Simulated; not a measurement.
The system is BaO2.

```xyz
3
Lattice="-1.9008 1.9008 3.3893 1.9008 -1.9008 3.3893 1.9008 1.9008 -3.3893" Properties=species:S:1:pos:R:3 pbc="T T T"
Ba    0.0000    0.0000    0.0000
O     0.0000    0.0000    4.1302
O     0.0000    0.0000    2.6484
```

Base run:

| Item | Value |
| --- | --- |
| Program | unnamed code |
| Functional | PBEsol |
| Potentials or basis | built-in PAW |
| Cutoff | 420 eV (not typed: the program's choice for these potentials) |
| k mesh | 10 × 10 × 10 |
| Occupations | fixed |
| Spin | no spin polarisation |

Its results: band gap on the k mesh 2.10 eV, direct.

**Question.** The run is repeated on the same cell with these changes: functional from PBEsol to LDA; occupations from fixed to fermi-dirac, width 0.05 eV. What comes out?

**Answer.** Band gap on the k mesh 2.05 eV, direct.

Caveats: spin-orbit coupling is left out, which moves the levels of the heavy elements.

Timing: of two timed runs behind this (inputs of 3 atoms), the shorter took 6.3 s of wall time and the longer 66 s, on one thread of Intel Xeon at 2.3 GHz. Of these: LDA band structure, 6.3 s. The hosts were shared, so the times are rough. The program was a development build.
